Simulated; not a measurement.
Run record: BeF2

The cell (9 atoms) is BeF2 as a measured crystal structure (space group P3_121). Source: COD entry 4324085; the sample's temperature and pressure aren't taken into account, and it need not be the stable phase.

The calculation used DFT, PBE, PAW, plane waves, scalar-relativistic (development build ahead of 0.2.0).

Input file:

```yaml
crystal:
  lattice:
    - [4.7389981, 0.0, 0.0]
    - [-2.36949905, 4.10409274, 0.0]
    - [0.0, 0.0, 5.1875]
  atoms:
    - { symbol: F, position: [0.4164, 0.2671, 0.21312] }
    - { symbol: F, position: [0.7329, 0.1493, 0.54645333] }
    - { symbol: F, position: [0.8507, 0.5836, 0.87978667] }
    - { symbol: F, position: [0.2671, 0.4164, 0.78688] }
    - { symbol: F, position: [0.1493, 0.7329, 0.45354667] }
    - { symbol: F, position: [0.5836, 0.8507, 0.12021333] }
    - { symbol: Be, position: [0.47, 0.0, 0.33333333] }
    - { symbol: Be, position: [0.0, 0.47, 0.66666667] }
    - { symbol: Be, position: [0.53, 0.53, 0.0] }
hamiltonian:
  xc: pbe
  pseudopotentials: { kind: paw }
basis:
  ecutwfc: 420
kpoints:
  mp_grid: { grid: [5, 5, 4] }
scf:
  occupations: { method: fermi_dirac, width: 0.03 }
  lower_state_search: "off"
  n_extra_bands: 1
  max_iter: 60
output:
  forces: true
  stress: true
```

Launched as:
```sh
dft run input.yaml --threads 2 --pin off --max-ram 5120MiB --backend cpu --events-out ev --progress --plain --runs-dir out
```

Output (shortened):

```
scf.n_extra_bands = 1 over 24 filled bands (N_el = 48.0): the run solves 25 bands
Pseudopotentials: kind: paw
Pseudopotential: F, paw, valence charge 7, recommended cutoff 420 eV (normal), F.paw
Pseudopotential: Be, paw, valence charge 2, recommended cutoff 420 eV (normal), Be.paw
Functional definition: PBE
Crystal: 9 atoms, lattice volume = 100.893 Å³
Basis set: ecut = 420 eV, 1967 PW (Γ), exchange–correlation on 64×64×72 points (8 copies of the dense FFT grid, shifted against one another)
Bands: 25, of which v1, the nominal top of the filled ones, is band 24 counted from 1 (23 counted from 0)
Symmetry: 6 space group operations
Space group: P3121 (ITA 152), of the structure as read, at distance tolerance 4.7e-5 Å
k-points: 17 of 100 (time reversal used)
Non-local potential: F, projectors of the file, l = 0: 2, l = 1: 2, l = 2: 1
Non-local potential: Be, projectors of the file, l = 0: 2, l = 1: 2, l = 2: 1
Initial density: superposition of atomic densities (neutral atoms: chi_scale 0, normalization atom), corrected by the library's trained network
Initial wavefunctions: pseudopotential atomic-orbital guess
Functional: x = pbe(κ = 0.804, μ = 0.2195149727645171), c = pbe(β = 0.06672455060314922)
SCF iter   1: F=—  HF=-5141.072123 eV  |F-HF|=—  |Δ(HF+E_count)|=         —  Δρ=8.19e-4  dr2=1.76e-4  ethr=1.77e-3  ⟨swp⟩=6.8  Hψ=2013  notcnv=0
preconditioner: auto → Resta (q_TF=auto, 2.411 Å⁻¹)  ε∞=3.2  [insulator: Δε(μ)=8.523 eV  Ē_g=17.128 eV  σ=0.030 eV  W_gap=1.00  n_scr=20 (ndim 8)  ℏωp=25.6 eV  f_vac=0.217  D(μ)=0.00/eV (n_scr^D=0)  ε∞_Penn≈3.2]
SCF iter   2: F=—  HF=-5141.073266 eV  |F-HF|=—  |Δ(HF+E_count)|=   1.14e-3  Δρ=4.78e-4  dr2=8.43e-5  ethr=3.66e-7  ⟨swp⟩=2.3  Hψ=988  notcnv=0
SCF iter   3: F=—  HF=-5141.073438 eV  |F-HF|=—  |Δ(HF+E_count)|=   1.73e-4  Δρ=1.88e-4  dr2=1.62e-5  ethr=1.76e-7  ⟨swp⟩=2.0  Hψ=833  notcnv=0
SCF iter   4: F=—  HF=-5141.073377 eV  |F-HF|=—  |Δ(HF+E_count)|=   6.12e-5  Δρ=3.35e-5  dr2=6.20e-7  ethr=3.38e-8  ⟨swp⟩=2.0  Hψ=821  notcnv=0
SCF iter   5: F=—  HF=-5141.073378 eV  |F-HF|=—  |Δ(HF+E_count)|=   4.39e-7  Δρ=1.01e-5  dr2=1.02e-7  ethr=1.29e-9  ⟨swp⟩=2.0  Hψ=786  notcnv=0
SCF iter   6: F=-5141.073378 eV  HF=-5141.073378 eV  |F-HF|=2.40e-9  |Δ(HF+E_count)|=   1.04e-7  Δρ=2.21e-6  dr2=3.25e-9  ethr=2.08e-10  ⟨swp⟩=4.0  Hψ=1538  notcnv=0
SCF 1 converged in 6 iterations: F = -5141.073378 eV  dr2 = 3.25e-9
  greatest PAW one-centre occupation: 0.927 electrons in one spin orbital (limit 2), on the F atom at site 5 (counted from 0), in its partial waves of l = 0
SCF converged after 6 iterations
Free energy (F): -5141.073378 eV
Harris-Foulkes:  -5141.073378 eV  (|F-HF|=2.40e-9)
Internal energy: -5141.073378 eV  (E = F + TS)
E sigma→0 (E₀):  -5141.073378 eV
Fermi energy:    2.728711 eV
--- Per-component energies (eV) ---
  E_band       = -388.766895
  E_kinetic    = 1308.260292
  E_local      = -4185.185524  (includes V_loc(G=0)·N_el)
  E_nonlocal   = 455.958411
  E_hartree    = 1556.012310
  E_xc         = -537.130941
  E_vxc        = -674.632584  (∫ρ·V_xc dr)
  E_paw        = -1385.709898  (= ΣΔE_a)
  E_vpaw       = -405.205624  (= ΣTr[D̂ρ^β])
  E_aug_tail   = 0.012677  (compensation charges beyond the density's cutoff)
  E_ewald      = -2353.290704
  E_smearing   = -0.000000  (= −TS)
  E_closure    = -0.000000  (closes the sum)
  Σ components = -5141.073378   (vs F -5141.073378, Δ=0.00e0)
--- Forces (eV/Å), atoms counted from 1 ---
  atom   1  F     -0.18947232     0.00020896     0.08374540
  atom   2  F      0.09455520    -0.16419232     0.08374540
  atom   3  F      0.09491713     0.16398336     0.08374540
  atom   4  F      0.09491713    -0.16398336    -0.08374540
  atom   5  F     -0.18947232    -0.00020896    -0.08374540
  atom   6  F      0.09455520     0.16419232    -0.08374540
  atom   7  Be     0.02498787     0.00000000    -0.00000000
  atom   8  Be    -0.01249393     0.02164013    -0.00000000
  atom   9  Be    -0.01249393    -0.02164013     0.00000000
  max |Σ_I F_I| component: 5.90e-17 eV/Å
--- Stress (GPa, compression-positive) ---
        3.973285       0.000000       0.000000
        0.000000       3.973285      -0.000000
        0.000000      -0.000000       3.929032
  P = ⅓ Tr σ = 3.9585 GPa (39.585 kbar)
```

Gaps of semilocal functionals run low against measured ones.

One setting is poor on purpose (1 band beyond the filled ones), but does no harm here: the energy is within 1 meV/atom of the default run's.

The run took 2 s on 2 threads of Arm Neoverse V1 (shared host), peak memory 0.3 GiB.
